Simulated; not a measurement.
How much do the gradients of K3SnHF8 depend on the method?

Cell: a structure deposited in the COD, its atoms then relaxed with PBE in this cell.

```cif
data_K3SnHF8
_symmetry_space_group_name_H-M 'C2/c'
_symmetry_Int_Tables_number 15
_cell_length_a 8.7630
_cell_length_b 14.0700
_cell_length_c 6.8280
_cell_angle_alpha 90.000
_cell_angle_beta 93.080
_cell_angle_gamma 90.000
loop_
_atom_site_label
_atom_site_type_symbol
_atom_site_symmetry_multiplicity
_atom_site_Wyckoff_symbol
_atom_site_fract_x
_atom_site_fract_y
_atom_site_fract_z
K1 K 8 f 0.2198 0.1006 0.7954
K5 K 4 e 0.5000 0.8537 0.7500
Sn Sn 4 e 0.5000 0.6819 0.2500
H H 4 b 0.5000 0.0000 0.0000
F11 F 4 e 0.5000 0.5403 0.2500
F13 F 8 f 0.5411 0.6848 0.5406
F17 F 8 f 0.3748 0.0054 0.5368
F21 F 4 e 0.5000 0.8237 0.2500
F23 F 8 f 0.2207 0.1868 0.1955
```

One atom of each set is listed; the run and its k-mesh use a cell of 26 atoms with edges of 8.29, 8.29, 6.83 Å.

First run. Method: Kohn–Sham DFT, PBE, plane waves and PAW, scalar-relativistic, 420 eV cutoff, Γ-centred 3×3×4 k-points, Fermi–Dirac smearing 0.02 eV.

```csv
site,V_zz (10²¹ V/m²),η
K1,-1.90,0.38
K5,2.40,0.96
Sn,2.71,0.29
H,0.85,0.23
F11,12.20,0.06
F13,11.02,0.02
F17,10.56,0.13
F21,10.78,0.06
F23,11.44,0.04
```

Second run. The same atoms and settings, except that the functional is r2SCAN and the cutoff is 500 eV.

Task: Given the first result, estimate the second.

Result: 

```tsv
site	V_zz	η	change of V_zz
K1	-2.05	0.36	-0.15
K5	2.62	0.99	+0.22
Sn	2.70	0.31	-0.01
H	0.68	0.30	-0.17
F11	11.82	0.05	-0.38
F13	10.72	0.02	-0.30
F17	10.79	0.14	+0.23
F21	10.46	0.06	-0.32
F23	11.08	0.05	-0.36
```

The largest change of V_zz is on F11, from 12.20 to 11.82. In per cent, |V_zz| changes by +8 to +9 on K, 0 on Sn, -20 on H, -3 to +2 on F (all sites that start above 0.5). Isomer shifts (Sn against SnO₂, from the density at the nucleus and a line fitted to measured compounds for each functional; the lines scatter by about 0.1 mm/s, so smaller changes between functionals mean little): Sn -0.28 → -0.28 mm/s.

Without spin–orbit coupling (the program notes it for Sn) the gradients can shift by some per cent, and by up to a factor of two, as the program warns.
For the second run: The largest force is 0.4 eV/Å, so the atoms aren't at the calculated equilibrium and relaxing them would move these values. With these PAW files V_zz is typically within 2 to 3 % of all-electron values, but misses above 10 % occur on Sn.

Of two timed runs behind this (inputs of 26 atoms), the shorter took 2.4 min of wall time and the longer 6.7 min, on one thread of Arm Neoverse V2. Launch command: `dft run input.yaml --threads 1 --pin off --max-ram 3072MiB --backend cpu --events-out ev --progress --plain --runs-dir out`. The hosts were shared with other jobs. The program was a development build.
